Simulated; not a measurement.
## Sn: the effect of target pressure

Crystal: Sn.

```
Sn
1.0
    -1.72654    1.77555    2.33834
     1.72654   -1.77555    2.33834
     1.72654    1.77555   -2.33834
Sn
1
Direct
  0.00000 0.00000 0.00000
```

This isn't the form of Sn at room conditions, which is tetragonal (white tin).

Alike in all runs:

- Program: an electronic-structure code
- Task: relaxation of cell and atoms
- Functional: PBEsol
- Potentials or basis: all-electron LAPW, scalar-relativistic
- Basis error allowed: 0.001 eV/atom
- k mesh: 11 × 11 × 11
- Occupations: fermi-dirac, width 0.05 eV
- Spin: no spin polarisation

Each run relaxes the cell or the atoms first.

Q: One run gave: relaxed volume 24.58 Å³/atom. Which target pressure did it use?
A. 5 GPa
B. 0 GPa
C. 20 GPa
D. 10 GPa
E. 30 GPa

A: A.

```tsv
target pressure	relaxed volume (Å³/atom)
0 GPa	26.57
5 GPa	24.58
10 GPa	23.18
20 GPa	21.29
30 GPa	19.96
```

Caveats: the volume moved by over 15 % (some runs).

Run times: 5 timed runs behind this (PBEsol cell relaxation) took 48 s to 1.8 min of wall time each (median 61 s), on one thread of Arm Neoverse V2. The hosts were shared, so the times are rough. The program was a development build.
